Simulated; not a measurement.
# ZrS: single points about a listed cell

A set of self-consistent runs on ZrS under moves of single atoms, distortions that keep the symmetry, other functionals, to map its energy surface near the listed cell.

Method: DFT PBEsol, scalar-relativistic, plane waves, PAW.

1 further run of the same task is left out (set aside as unsound or not needed).

## (1) Starting point

Symmetry: P4/nmm, No. 129, tetragonal system. The conventional cell has a = 3.550 Å, b = 3.550 Å, c = 6.310 Å, α = 90.00°, β = 90.00°, γ = 90.00°. Zr (site symmetry 4mm) has 4 S at 2.62 Å as nearest neighbours. Around S (site symmetry 4mm) lie 4 Zr at 2.62 Å.

As a file:

```cif
data_structure
_symmetry_space_group_name_H-M 'P 1'
_symmetry_Int_Tables_number 1
_cell_length_a 3.5500
_cell_length_b 3.5500
_cell_length_c 6.3100
_cell_angle_alpha 90.000
_cell_angle_beta 90.000
_cell_angle_gamma 90.000
_cell_volume 79.52
loop_
_atom_site_label
_atom_site_type_symbol
_atom_site_fract_x
_atom_site_fract_y
_atom_site_fract_z
_atom_site_occupancy
Zr1 Zr 0.00000 0.50000 0.19000 1
Zr2 Zr 0.50000 0.00000 0.81000 1
S1 S 0.00000 0.50000 0.69000 1
S2 S 0.50000 0.00000 0.31000 1
```

The structure comes from the Crystallography Open Database.

## (2) Another functional, on a distorted cell: r2SCAN

The change: strain xx, yy, zz, yz, xz, xy = -3.8, -3.8, -3.8, +0.0, +0.0, +0.0 %.

input.yaml reads:

```yaml
crystal:
  lattice:
    - [3.415455, 0.0, 0.0]
    - [0.0, 3.415455, 0.0]
    - [0.0, 0.0, 6.070851]
  atoms:
    - { symbol: Zr, position: [0.0, 0.5, 0.19] }
    - { symbol: Zr, position: [0.5, 0.0, 0.81] }
    - { symbol: S, position: [0.0, 0.5, 0.69] }
    - { symbol: S, position: [0.5, 0.0, 0.31] }
basis:
  ecutwfc: 500
kpoints:
  mp_grid: { grid: [12, 12, 8] }
hamiltonian:
  xc: r2scan
scf:
  occupations: { method: gaussian, width: 0.1 }
output:
  forces: true
  stress: true
  eigenvalues: true
  populations: true
```

Started as:

```bash
$ dft run input.yaml --threads 1 --pin off --max-ram 1331MiB --backend cpu --events-out ev --progress --plain --runs-dir out
```

The log of the run, shortened:

```text
Warning: RAYON_NUM_THREADS=1 ignored (pool sized by the plan → 1); use --threads N
[...]
Pseudopotentials: kind: paw
Pseudopotential: Zr, paw, valence charge 12, recommended cutoff 500 eV (meta_gga), Zr.paw
Pseudopotential: S, paw, valence charge 6, recommended cutoff 500 eV (meta_gga), S.paw
Functional definition: r2SCAN
[...]
Crystal: 4 atoms, lattice volume = 70.818 Å³
Basis set: ecut = 500 eV, 1791 PW (Γ), exchange–correlation on 100×100×180 points (64 copies of the dense FFT grid, shifted against one another)
Bands: 22, of which v1, the nominal top of the filled ones, is band 18 counted from 1 (17 counted from 0)
Symmetry: 16 space group operations
Space group: P4/nmm (ITA 129), of the structure as read, at distance tolerance 4.1e-5 Å
k-points: 140 of 1152
[...]
SCF iter   1: F=—  HF=-10207.843369 eV  |F-HF|=—  |Δ(HF+E_count)|=         —  Δρ=7.97e-3  dr2=4.39e-2  dr2_τ=4.53e-2  ethr=1.77e-3  ⟨swp⟩=5.3  Hψ=14692  notcnv=0
[...]
SCF iter   7: F=-10207.982212 eV  HF=-10207.982212 eV  |F-HF|=2.00e-9  |Δ(HF+E_count)|=   6.34e-8  Δρ=2.71e-6  dr2=4.41e-9  dr2_τ=1.53e-10  ethr=2.78e-10  ⟨swp⟩=5.6  Hψ=13263  notcnv=0
[...]
SCF converged after 7 iterations
Free energy (F): -10207.982212 eV
[...]
E sigma→0 (E₀):  -10207.978814 eV
Entropy (-TS):   -0.006796 eV (-1.699 meV/atom)
Fermi energy:    14.634678 eV
[...]
--- Forces (eV/Å), atoms counted from 1 ---
  atom   1  Zr     0.00000000     0.00000000    -0.79679327
  atom   2  Zr     0.00000000     0.00000000     0.79679327
  atom   3  S      0.00000000     0.00000000    -0.63444633
  atom   4  S      0.00000000     0.00000000     0.63444633
[...]
--- Stress (GPa, compression-positive) ---
       13.709520       0.000000       0.000000
        0.000000      13.709520       0.000000
        0.000000       0.000000      -1.943958
  P = ⅓ Tr σ = 8.4917 GPa (84.917 kbar)
--- Band table (eV; the first three rows and the last of 140) ---
  k-point 0: bands = ["-36.7443", "-36.6807", "-14.2991", "-14.0692", "-14.0692", "-13.9677", "-13.9304", "-13.9304", "-1.8505", "-0.7169", "7.3533", "10.3414", "10.3414", "10.5671", "11.2702", "11.2702", "11.3185", "12.8533", "14.1099", "15.3607", "15.3766", "15.3766"]
[...]
--- Löwdin populations: 4 sites ---
  site symbol       q [e]
     0     Zr     11.6606
     1     Zr     11.6606
     2      S      6.1992
     3      S      6.1992
  spilling = 0.007790 (of n_electrons = 36.000000)
```

Run time: 58 s. Hardware: 1 thread of an x86-64 CPU, shared host; peak memory 0.62 GiB.

By site:

```
atom  Löwdin electrons
 Zr1             11.66
 Zr2             11.66
  S3              6.20
  S4              6.20
```

The Löwdin counts miss 0.28 of the 36 electrons, which the atomic orbitals do not span, so they are no charges.

## (3) A distortion that keeps the symmetry

Against the listed cell: strain xx, yy, zz, yz, xz, xy = +0.0, +0.0, -1.5, +0.0, +0.0, +0.0 %; atoms moved by 0.25 Å root mean square, at most 0.35 Å.

input.yaml reads:

```yaml
crystal:
  lattice:
    - [3.5482605, 0.0, 0.0]
    - [0.0, 3.5482605, 0.0]
    - [0.0, 0.0, 6.2122581]
  atoms:
    - { symbol: Zr, position: [0.0, 0.5, 0.2451130136] }
    - { symbol: Zr, position: [0.5, 0.0, 0.7548869864] }
    - { symbol: S, position: [0.0, 0.5, 0.6799010257] }
    - { symbol: S, position: [0.5, 0.0, 0.3200989743] }
basis:
  ecutwfc: 420
kpoints:
  mp_grid: { grid: [12, 12, 8] }
hamiltonian:
  xc: pbesol
scf:
  occupations: { method: gaussian, width: 0.1 }
output:
  forces: true
  stress: true
  eigenvalues: true
```

Started as:

```bash
$ dft run input.yaml --threads 1 --pin off --max-ram 1331MiB --backend cpu --events-out ev --progress --plain --runs-dir out
```

The log of the run, shortened:

```text
Warning: RAYON_NUM_THREADS=1 ignored (pool sized by the plan → 1); use --threads N
[...]
[... 1 set-up line as earlier in the session ...]
Pseudopotential: Zr, paw, valence charge 12, recommended cutoff 420 eV (normal), Zr.paw
Pseudopotential: S, paw, valence charge 6, recommended cutoff 420 eV (normal), S.paw
Functional definition: PBEsol
[...]
Crystal: 4 atoms, lattice volume = 78.213 Å³
Basis set: ecut = 420 eV, 1521 PW (Γ), exchange–correlation on 48×48×90 points (8 copies of the dense FFT grid, shifted against one another)
Bands: 22, of which v1, the nominal top of the filled ones, is band 18 counted from 1 (17 counted from 0)
[... 1 set-up line as earlier in the session ...]
Space group: P4/nmm (ITA 129), of the structure as read, at distance tolerance 4.3e-5 Å
k-points: 140 of 1152
[...]
SCF iter   1: F=—  HF=-10032.320721 eV  |F-HF|=—  |Δ(HF+E_count)|=         —  Δρ=4.91e-3  dr2=1.71e-2  ethr=1.77e-3  ⟨swp⟩=5.2  Hψ=13833  notcnv=0
[...]
SCF iter   6: F=-10032.316774 eV  HF=-10032.316774 eV  |F-HF|=9.57e-9  |Δ(HF+E_count)|=   3.71e-8  Δρ=3.53e-6  dr2=1.73e-8  ethr=2.78e-10  ⟨swp⟩=4.3  Hψ=10906  notcnv=0
[...]
SCF converged after 6 iterations
Free energy (F): -10032.316774 eV
[...]
E sigma→0 (E₀):  -10032.312382 eV
Entropy (-TS):   -0.008785 eV (-2.196 meV/atom)
Fermi energy:    12.930715 eV
[...]
--- Forces (eV/Å), atoms counted from 1 ---
  atom   1  Zr     0.00000000     0.00000000    -1.41671739
  atom   2  Zr     0.00000000     0.00000000     1.41671739
  atom   3  S      0.00000000     0.00000000    -0.39232523
  atom   4  S      0.00000000     0.00000000     0.39232523
[...]
--- Stress (GPa, compression-positive) ---
       -0.123373       0.000000       0.000000
        0.000000      -0.123373       0.000000
        0.000000       0.000000      -9.716697
  P = ⅓ Tr σ = -3.3211 GPa (-33.211 kbar)
--- Band table (eV; the first three rows and the last of 140) ---
[... band rows left out ...]
[...]
```

It took 21 s on 1 thread of an x86-64 CPU, shared host; peak memory 0.49 GiB.

## (4) Changing settings: basis.precision f64, eigensolver.kind davidson

Edit input.yaml of step 3 so:

```diff
@@ -12,2 +12,3 @@
   ecutwfc: 420
+  precision: f64
 kpoints:
@@ -18,5 +19,6 @@
   occupations: { method: gaussian, width: 0.1 }
+  eigensolver: { kind: davidson }
 output:
   forces: true
+  eigenvalues: true
   stress: true
-  eigenvalues: true
```

Started as:

```bash
$ dft run input.yaml --threads 1 --pin off --max-ram 1331MiB --backend cpu --events-out ev --progress --plain --runs-dir out
```

The log of the run, shortened:

```text
Warning: RAYON_NUM_THREADS=1 ignored (pool sized by the plan → 1); use --threads N
[...]
[... 4 set-up lines as earlier in the session ...]
[...]
Crystal: 4 atoms, lattice volume = 78.213 Å³
Basis set: ecut = 420 eV, 1521 PW (Γ), exchange–correlation on 48×48×90 points (8 copies of the dense FFT grid, shifted against one another)
Bands: 22, of which v1, the nominal top of the filled ones, is band 18 counted from 1 (17 counted from 0)
[... 2 set-up lines as earlier in the session ...]
k-points: 140 of 1152
[...]
SCF iter   1: F=—  HF=-10032.318659 eV  |F-HF|=—  |Δ(HF+E_count)|=         —  Δρ=4.90e-3  dr2=1.71e-2  ethr=1.77e-3  ⟨swp⟩=5.7  Hψ=13034  notcnv=0
[...]
SCF iter   7: F=-10032.316774 eV  HF=-10032.316774 eV  |F-HF|=6.32e-9  |Δ(HF+E_count)|=   2.79e-8  Δρ=3.05e-6  dr2=9.94e-9  ethr=4.95e-10  ⟨swp⟩=3.7  Hψ=7229  notcnv=0  defer=1
[...]
SCF converged after 7 iterations
Free energy (F): -10032.316774 eV
[...]
E sigma→0 (E₀):  -10032.312381 eV
Entropy (-TS):   -0.008785 eV (-2.196 meV/atom)
Fermi energy:    12.930694 eV
[...]
--- Forces (eV/Å), atoms counted from 1 ---
  atom   1  Zr     0.00000000     0.00000000    -1.41664543
  atom   2  Zr     0.00000000     0.00000000     1.41664543
  atom   3  S      0.00000000     0.00000000    -0.39230309
  atom   4  S      0.00000000     0.00000000     0.39230309
[...]
--- Stress (GPa, compression-positive) ---
       -0.123408       0.000000       0.000000
        0.000000      -0.123408       0.000000
        0.000000       0.000000      -9.716746
  P = ⅓ Tr σ = -3.3212 GPa (-33.212 kbar)
--- Band table (eV; the first three rows and the last of 140) ---
[... band rows left out ...]
[...]
```

Run time: 39 s. Hardware: 1 thread of an x86-64 CPU, shared host; peak memory 0.45 GiB.

```
    run     ending  energy change  pressure (GPa)  gap (eV)  force (eV/Å)  cycles  time
 step 3  converged              0            -3.3      0.00          1.42       6  21 s
variant  converged   0.0 meV/atom            -3.3      0.00          1.42       7  39 s
```

Same state: the changed arithmetic precision and solver leaves the energy within 0.5 meV/atom. Cost: 7 SCF cycles against 6, 39 s against 21 s.

## (5) Functional and cell changed: r2SCAN

What differs from the listed cell: strain xx, yy, zz, yz, xz, xy = +0.8, +0.8, +0.8, +0.0, +0.0, +0.0 %.

input.yaml reads:

```yaml
crystal:
  lattice:
    - [3.5790035, 0.0, 0.0]
    - [0.0, 3.5790035, 0.0]
    - [0.0, 0.0, 6.3615527]
  atoms:
    - { symbol: Zr, position: [0.0, 0.5, 0.19] }
    - { symbol: Zr, position: [0.5, 0.0, 0.81] }
    - { symbol: S, position: [0.0, 0.5, 0.69] }
    - { symbol: S, position: [0.5, 0.0, 0.31] }
basis:
  ecutwfc: 500
kpoints:
  mp_grid: { grid: [12, 12, 8] }
hamiltonian:
  xc: r2scan
scf:
  occupations: { method: gaussian, width: 0.1 }
output:
  forces: true
  stress: true
  eigenvalues: true
```

Started as:

```bash
$ dft run input.yaml --threads 1 --pin off --max-ram 1331MiB --backend cpu --events-out ev --progress --plain --runs-dir out
```

The log of the run, shortened:

```text
Warning: RAYON_NUM_THREADS=1 ignored (pool sized by the plan → 1); use --threads N
[...]
[... 4 set-up lines as earlier in the session ...]
[...]
Crystal: 4 atoms, lattice volume = 81.487 Å³
Basis set: ecut = 500 eV, 2095 PW (Γ), exchange–correlation on 108×108×192 points (64 copies of the dense FFT grid, shifted against one another)
Bands: 22, of which v1, the nominal top of the filled ones, is band 18 counted from 1 (17 counted from 0)
[... 2 set-up lines as earlier in the session ...]
k-points: 140 of 1152
[...]
SCF iter   1: F=—  HF=-10207.806988 eV  |F-HF|=—  |Δ(HF+E_count)|=         —  Δρ=8.13e-3  dr2=6.81e-2  dr2_τ=2.70e-2  ethr=1.77e-3  ⟨swp⟩=5.2  Hψ=14076  notcnv=0
[...]
SCF iter   7: F=-10207.889444 eV  HF=-10207.889444 eV  |F-HF|=1.97e-8  |Δ(HF+E_count)|=   8.41e-8  Δρ=3.22e-6  dr2=3.53e-8  dr2_τ=4.51e-10  ethr=2.78e-10  ⟨swp⟩=5.1  Hψ=12848  notcnv=0
[...]
SCF converged after 7 iterations
Free energy (F): -10207.889444 eV
[...]
E sigma→0 (E₀):  -10207.885746 eV
Entropy (-TS):   -0.007396 eV (-1.849 meV/atom)
Fermi energy:    12.401566 eV
[...]
--- Forces (eV/Å), atoms counted from 1 ---
  atom   1  Zr     0.00000000     0.00000000    -0.48447203
  atom   2  Zr     0.00000000     0.00000000     0.48447203
  atom   3  S      0.00000000     0.00000000    -0.07476726
  atom   4  S      0.00000000     0.00000000     0.07476726
[...]
--- Stress (GPa, compression-positive) ---
       -8.409198       0.000000       0.000000
        0.000000      -8.409198       0.000000
        0.000000       0.000000     -10.484285
  P = ⅓ Tr σ = -9.1009 GPa (-91.009 kbar)
--- Band table (eV; the first three rows and the last of 140) ---
[... band rows left out ...]
[...]
```

Wall time 55 s (1 thread of an x86-64 CPU, shared host); peak memory 0.69 GiB.

## (6) One atom moved

What differs from the listed cell: atom 1 (Zr) moved by 0.15 Å.

input.yaml reads:

```yaml
crystal:
  lattice:
    - [3.55, 0.0, 0.0]
    - [0.0, 3.55, 0.0]
    - [0.0, 0.0, 6.31]
  atoms:
    - { symbol: Zr, position: [-0.0331802817, 0.484428169, 0.2018272583] }
    - { symbol: Zr, position: [0.5, 0.0, 0.81] }
    - { symbol: S, position: [0.0, 0.5, 0.69] }
    - { symbol: S, position: [0.5, 0.0, 0.31] }
basis:
  ecutwfc: 420
kpoints:
  mp_grid: { grid: [10, 10, 6] }
hamiltonian:
  xc: pbesol
scf:
  occupations: { method: gaussian, width: 0.1 }
output:
  forces: true
  stress: true
  eigenvalues: true
```

Started as:

```bash
$ dft run input.yaml --threads 1 --pin off --max-ram 1331MiB --backend cpu --events-out ev --progress --plain --runs-dir out
```

The log of the run, shortened:

```text
Warning: RAYON_NUM_THREADS=1 ignored (pool sized by the plan → 1); use --threads N
[...]
[... 4 set-up lines as earlier in the session ...]
[...]
Crystal: 4 atoms, lattice volume = 79.522 Å³
Basis set: ecut = 420 eV, 1529 PW (Γ), exchange–correlation on 48×48×90 points (8 copies of the dense FFT grid, shifted against one another)
Bands: 22, of which v1, the nominal top of the filled ones, is band 18 counted from 1 (17 counted from 0)
Symmetry: 1 space group operations
Space group: P1 (ITA 1), of the structure as read, at distance tolerance 4.3e-5 Å
k-points: 304 of 600 (time reversal used)
[...]
SCF iter   1: F=—  HF=-10032.828341 eV  |F-HF|=—  |Δ(HF+E_count)|=         —  Δρ=4.59e-3  dr2=1.46e-2  ethr=1.77e-3  ⟨swp⟩=5.2  Hψ=29558  notcnv=0
[...]
SCF iter   7: F=-10032.825654 eV  HF=-10032.825654 eV  |F-HF|=2.06e-8  |Δ(HF+E_count)|=   5.73e-8  Δρ=3.99e-6  dr2=3.17e-8  ethr=2.78e-10  ⟨swp⟩=4.2  Hψ=22081  notcnv=0
[...]
SCF converged after 7 iterations
Free energy (F): -10032.825654 eV
[...]
E sigma→0 (E₀):  -10032.822742 eV
Entropy (-TS):   -0.005825 eV (-1.456 meV/atom)
Fermi energy:    12.488488 eV
[...]
--- Forces (eV/Å), atoms counted from 1 ---
  atom   1  Zr     0.87119793     0.42270050    -0.68251896
  atom   2  Zr    -0.00025560     0.00149289     0.58335524
  atom   3  S     -0.05481203    -0.02314439    -0.13764477
  atom   4  S     -0.81612413    -0.40104596     0.23684337
[...]
--- Stress (GPa, compression-positive) ---
       -8.206477       0.630269      -1.102709
        0.630269      -8.154664      -0.555171
       -1.102708      -0.555171     -12.434082
  P = ⅓ Tr σ = -9.5984 GPa (-95.984 kbar)
--- Band table (eV; the first three rows and the last of 304) ---
[... band rows left out ...]
[...]
```

It took 71 s on 1 thread of an x86-64 CPU, shared host; peak memory 0.68 GiB.

## (7) A change within the space group

What differs from the listed cell: strain xx, yy, zz, yz, xz, xy = +7.3, +7.3, -1.7, +0.0, +0.0, +0.0 %; atoms moved by 0.15 Å root mean square, at most 0.21 Å.

input.yaml reads:

```yaml
crystal:
  lattice:
    - [3.8097535, 0.0, 0.0]
    - [0.0, 3.8097535, 0.0]
    - [0.0, 0.0, 6.2038027]
  atoms:
    - { symbol: Zr, position: [0.0, 0.5, 0.1568319195] }
    - { symbol: Zr, position: [0.5, 0.0, 0.8431680805] }
    - { symbol: S, position: [0.0, 0.5, 0.6954840235] }
    - { symbol: S, position: [0.5, 0.0, 0.3045159765] }
basis:
  ecutwfc: 420
kpoints:
  mp_grid: { grid: [12, 12, 8] }
hamiltonian:
  xc: pbesol
scf:
  occupations: { method: gaussian, width: 0.1 }
output:
  forces: true
  stress: true
  eigenvalues: true
```

Started as:

```bash
$ dft run input.yaml --threads 1 --pin off --max-ram 1331MiB --backend cpu --events-out ev --progress --plain --runs-dir out
```

The log of the run, shortened:

```text
Warning: RAYON_NUM_THREADS=1 ignored (pool sized by the plan → 1); use --threads N
[...]
[... 4 set-up lines as earlier in the session ...]
[...]
Crystal: 4 atoms, lattice volume = 90.043 Å³
Basis set: ecut = 420 eV, 1773 PW (Γ), exchange–correlation on 54×54×90 points (8 copies of the dense FFT grid, shifted against one another)
Bands: 22, of which v1, the nominal top of the filled ones, is band 18 counted from 1 (17 counted from 0)
[... 1 set-up line as earlier in the session ...]
Space group: P4/nmm (ITA 129), of the structure as read, at distance tolerance 4.5e-5 Å
k-points: 140 of 1152
[...]
SCF iter   1: F=—  HF=-10031.821476 eV  |F-HF|=—  |Δ(HF+E_count)|=         —  Δρ=6.45e-3  dr2=6.36e-2  ethr=1.77e-3  ⟨swp⟩=5.3  Hψ=28224  notcnv=0
[...]
SCF iter   7: F=-10031.805909 eV  HF=-10031.805909 eV  |F-HF|=1.15e-9  |Δ(HF+E_count)|=   2.43e-8  Δρ=2.38e-6  dr2=5.12e-9  ethr=2.78e-10  ⟨swp⟩=8.2  Hψ=13513  notcnv=0
[...]
SCF converged after 7 iterations
Free energy (F): -10031.805909 eV
[...]
E sigma→0 (E₀):  -10031.795018 eV
Entropy (-TS):   -0.021781 eV (-5.445 meV/atom)
Fermi energy:    10.660534 eV
[...]
--- Forces (eV/Å), atoms counted from 1 ---
  atom   1  Zr     0.00000000     0.00000000     0.44960371
  atom   2  Zr    -0.00000000     0.00000000    -0.44960371
  atom   3  S      0.00000000     0.00000000     1.22795029
  atom   4  S     -0.00000000     0.00000000    -1.22795029
[...]
--- Stress (GPa, compression-positive) ---
      -21.779537      -0.000000       0.000000
       -0.000000     -21.779537       0.000000
        0.000000       0.000000     -14.405590
  P = ⅓ Tr σ = -19.3216 GPa (-193.216 kbar)
--- Band table (eV; the first three rows and the last of 140) ---
[... band rows left out ...]
[...]
```

It took 33 s on 1 thread of an x86-64 CPU, shared host; peak memory 0.55 GiB.

## (8) A change within the space group

The change: strain xx, yy, zz, yz, xz, xy = -1.6, -1.6, +7.4, +0.0, +0.0, +0.0 %; atoms moved by 0.15 Å root mean square, at most 0.20 Å.

input.yaml reads:

```yaml
crystal:
  lattice:
    - [3.4918865, 0.0, 0.0]
    - [0.0, 3.4918865, 0.0]
    - [0.0, 0.0, 6.7746053]
  atoms:
    - { symbol: Zr, position: [0.0, 0.5, 0.2220391911] }
    - { symbol: Zr, position: [0.5, 0.0, 0.7779608089] }
    - { symbol: S, position: [0.0, 0.5, 0.6798173525] }
    - { symbol: S, position: [0.5, 0.0, 0.3201826475] }
basis:
  ecutwfc: 420
kpoints:
  mp_grid: { grid: [12, 12, 8] }
hamiltonian:
  xc: pbesol
scf:
  occupations: { method: gaussian, width: 0.1 }
output:
  forces: true
  stress: true
  eigenvalues: true
```

Started as:

```bash
$ dft run input.yaml --threads 1 --pin off --max-ram 1331MiB --backend cpu --events-out ev --progress --plain --runs-dir out
```

The log of the run, shortened:

```text
Warning: RAYON_NUM_THREADS=1 ignored (pool sized by the plan → 1); use --threads N
[...]
[... 4 set-up lines as earlier in the session ...]
[...]
Crystal: 4 atoms, lattice volume = 82.605 Å³
Basis set: ecut = 420 eV, 1595 PW (Γ), exchange–correlation on 48×48×96 points (8 copies of the dense FFT grid, shifted against one another)
Bands: 22, of which v1, the nominal top of the filled ones, is band 18 counted from 1 (17 counted from 0)
[... 1 set-up line as earlier in the session ...]
Space group: P4/nmm (ITA 129), of the structure as read, at distance tolerance 4.4e-5 Å
k-points: 140 of 1152
[...]
SCF iter   1: F=—  HF=-10032.194309 eV  |F-HF|=—  |Δ(HF+E_count)|=         —  Δρ=5.45e-3  dr2=2.56e-2  ethr=1.77e-3  ⟨swp⟩=5.2  Hψ=13872  notcnv=0
[...]
SCF iter   7: F=-10032.189732 eV  HF=-10032.189732 eV  |F-HF|=5.20e-9  |Δ(HF+E_count)|=   1.15e-8  Δρ=2.99e-6  dr2=1.07e-8  ethr=2.78e-10  ⟨swp⟩=4.5  Hψ=10779  notcnv=0
[...]
SCF converged after 7 iterations
Free energy (F): -10032.189732 eV
[...]
E sigma→0 (E₀):  -10032.185508 eV
Entropy (-TS):   -0.008448 eV (-2.112 meV/atom)
Fermi energy:    11.775006 eV
[...]
--- Forces (eV/Å), atoms counted from 1 ---
  atom   1  Zr     0.00000000     0.00000000    -1.31403709
  atom   2  Zr     0.00000000     0.00000000     1.31403709
  atom   3  S     -0.00000000     0.00000000    -0.55162161
  atom   4  S     -0.00000000     0.00000000     0.55162161
[...]
--- Stress (GPa, compression-positive) ---
       -2.739607       0.000000       0.000000
        0.000000      -2.739607       0.000000
        0.000000       0.000000     -14.348486
  P = ⅓ Tr σ = -6.6092 GPa (-66.092 kbar)
--- Band table (eV; the first three rows and the last of 140) ---
[... band rows left out ...]
[...]
```

Wall time 24 s (1 thread of an x86-64 CPU, shared host); peak memory 0.5 GiB.

## (9) Results

```
step                                             case  energy (meV/atom)  pressure (GPa)  largest force (eV/Å)  gap on the mesh (eV)
   2  another functional, on a distorted cell: r2SCAN                n/a             8.5                  0.80                  0.00
   3             a distortion that keeps the symmetry               +0.0            -3.3                  1.42                  0.00
   5              functional and cell changed: r2SCAN                n/a            -9.1                  0.48                  0.00
   6                                   one atom moved            -127.6*            -9.6                  1.18                  0.00
   7                  a change within the space group             +129.3           -19.3                  1.23                  0.00
   8                  a change within the space group              +31.7            -6.6                  1.31                  0.00
```

Energies are counted from step 3, with the smearing taken to zero; a star marks another k mesh, which can shift energies by itself, so starred rows don't rank against the others. Other atoms or functionals have another zero of energy (n/a). A gap of 0.00 means none on the mesh at this level.

**Reading.** Among the distorted cells of the listed formula and level the largest force, 1.42 eV/Å, comes in step 3, shared by 2 atoms. The distorted cells of the listed formula and level show no gap on the mesh.
